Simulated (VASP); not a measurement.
The system is CsCaF3.

```
Cs Ca F
1.0
     4.52053    0.00000    0.00000
     0.00000    4.52053    0.00000
     0.00000    0.00000    4.52053
Cs Ca F
1 1 3
Direct
  0.00000 0.00000 0.00000
  0.50000 0.50000 0.50000
  0.50000 0.50000 0.00000
  0.50000 0.00000 0.50000
  0.00000 0.50000 0.50000
```

The cell comes from a database or a generator and needn't be the stable form of this composition.

| Quantity | Value |
| --- | --- |
| Program | VASP 6.6.1 |
| Task | relaxation of cell and atoms |
| Functional | BLYP |
| Dispersion | D4 |
| Potentials or basis | VASP PAW PBE potentials, release 64 (Cs_sv, Ca_sv, F) |
| Cutoff | 600 eV |
| k mesh | 6 × 6 × 6 |
| Occupations | fermi-dirac, width 0.05 eV |
| Spin | no spin polarisation |

At the start: pressure 2.4 GPa; volume 18.48 Å³/atom.

Task: Where does the relaxation end?

Result: Over 3 steps the energy falls by 5.5 meV/atom and the volume is 19.29 Å³/atom (+4.4 %); space group Pm-3m (No. 221, to 0.05 Å).

Step by step:
| step | energy change (eV) | largest force (eV/Å) | pressure (GPa) | volume (Å³) |
| --- | --- | --- | --- | --- |
| 1 | 0.0000 | 0.0000 | 2.37 | 92.38 |
| 2 | -0.0274 | 0.0000 | 0.17 | 96.07 |
| 3 | -0.0276 | 0.0000 | -0.02 | 96.44 |

Final structure:
```
Cs Ca F
1.0
     4.58580    0.00000    0.00000
     0.00000    4.58580    0.00000
     0.00000    0.00000    4.58580
Cs Ca F
1 1 3
Direct
  0.00000 0.00000 0.00000
  0.50000 0.50000 0.50000
  0.50000 0.50000 0.00000
  0.50000 0.00000 0.50000
  0.00000 0.50000 0.50000
```

Caveat: the PAW data sets were made with another functional, which shifts forces and pressure a little.

The BLYP+D4 cell relaxation behind this (5 atoms in its input) took 2.4 min (wall time) on one MPI rank of Intel Xeon Platinum 8488C (Sapphire Rapids). Command: `mpirun -np 1 vasp_std > vasp.out`. The host was shared with other jobs.
